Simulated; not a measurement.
SnClF (P4/nmm) from a database structure, relaxed with r2SCAN+rVV10, was run in a PAW code under altered settings. All numbers are computed, without spin polarisation but where a row says otherwise.

```xyz
6
Lattice="3.9880 0.0000 0.0000 0.0000 3.9880 0.0000 0.0000 0.0000 7.2692" Properties=species:S:1:pos:R:3 pbc="T T T"
Sn    0.0000    1.9940    5.8047
Sn    1.9940    0.0000    1.4644
Cl    1.9940    0.0000    4.7566
Cl    0.0000    1.9940    2.5126
F     1.9940    1.9940    0.0000
F     0.0000    0.0000    0.0000
```

The base run's other keys:
```yaml
kpoints:
  mp_grid: { grid: [4, 4, 2] }
hamiltonian:
  xc: hse06
scf:
  occupations: { method: fixed }
  n_extra_bands: 5
```

It takes 19 iterations with 2265 plane waves at 420 eV and 12 k points, and leaves a mean stress of +1.79 GPa. The gap over this mesh is 3.322 eV. It ran on 4 threads of Arm Neoverse N1, with other jobs on the host.

Outcomes, with energy and stress as changes against the base:
```
                   setting    outcome  ΔF (meV/atom)  Δ mean stress (GPa)  gap on the mesh (eV)  iterations  wall time
   hamiltonian.xc: lc_wpbe  converged              –                 -0.9                 7.973          18       40 s
scf.occupations: cold 0.05  converged            0.0                  0.0                 3.322          15       29 s
```
A dash marks a value that wasn't obtained or can't be compared. Stress is positive in compression. The base took 32 s. The base's mesh is coarse for a hybrid, so its own values aren't converged.

- hamiltonian.xc: lc_wpbe. The mean stress moves by -0.9 GPa and the gap on the mesh by +4.651 eV (to 7.973). It's another functional on the same cell, so totals aren't comparable.

Within 1 meV an atom, 0.1 GPa and 0.005 eV of the base stay: scf.occupations: cold 0.05.

No spin-orbit coupling is included; it can move band edges with weight on the heavy atoms by tenths of an eV.

The program warns that its thresholds are loose for a hybrid's stress.

The meshes of the hybrids are coarse, so their gaps aren't converged to the digits shown.
